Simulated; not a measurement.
All numbers below come from an electronic-structure code, DFT PBE, scalar-relativistic, plane waves, PAW. Settings: cutoff 420 eV, Γ-centred meshes spaced at most about 0.3 Å⁻¹, and about 0.25 Å⁻¹ or finer for metals (2π included), Gaussian smearing. No spin polarisation.

All energies are static (0 K, no zero-point motion).

Compare these two cells of Ni3N, each relaxed at this level.

A.

```
CELL_PARAMETERS angstrom
3.68377 0.00000 0.00000
0.00000 3.68377 0.00000
0.00000 0.00000 3.68377
ATOMIC_POSITIONS crystal
Ni 0.50000 0.00000 0.00000
Ni 0.00000 0.50000 0.00000
Ni 0.00000 0.00000 0.50000
N 0.00000 0.00000 0.00000
```

B.

```
CELL_PARAMETERS angstrom
4.91463 0.00000 0.00000
-2.45732 4.25620 0.00000
0.00000 0.00000 3.91437
ATOMIC_POSITIONS crystal
Ni 0.66517 0.97396 0.25000
Ni 0.30878 0.33482 0.25000
Ni 0.02604 0.69122 0.25000
Ni 0.33482 0.02604 0.75000
Ni 0.97396 0.30878 0.75000
Ni 0.69122 0.66517 0.75000
N 0.66667 0.33333 0.25000
N 0.33333 0.66667 0.75000
```

Question: Which is lower in energy, and by how much?

Answer: A is lower, by 157 meV/atom. A has the anti-ReO3 type, space group Pm-3m (No. 221), 12.5 Å³/atom and no gap on its mesh; B has space group P6_3/m (No. 176), 10.2 Å³/atom and no gap. Counting Ni atoms around N (those within 1.25 times the shortest such distance or 1.15 times the sum of covalent radii), A has N 6 and B has N 3. The lower one is the more open, so pressure narrows the difference. Even the lower one lies +0.24 eV/atom against the reference forms of the elements (uncorrected), so neither is stable at this level. Both come from invented guesses. The lowest form computed isn't among them: it has space group P6_322 (No. 182), 9.9 Å³/atom, is reached from a Materials Project cell and lies 193 meV/atom below the best shown.

A magnetic state wasn't ruled out in cells without spin, among them Pm-3m, P6_3/m. Cells relaxed within their symmetry can be saddle points. Some types were kept out of the candidates beforehand, so the set may lack a known form.
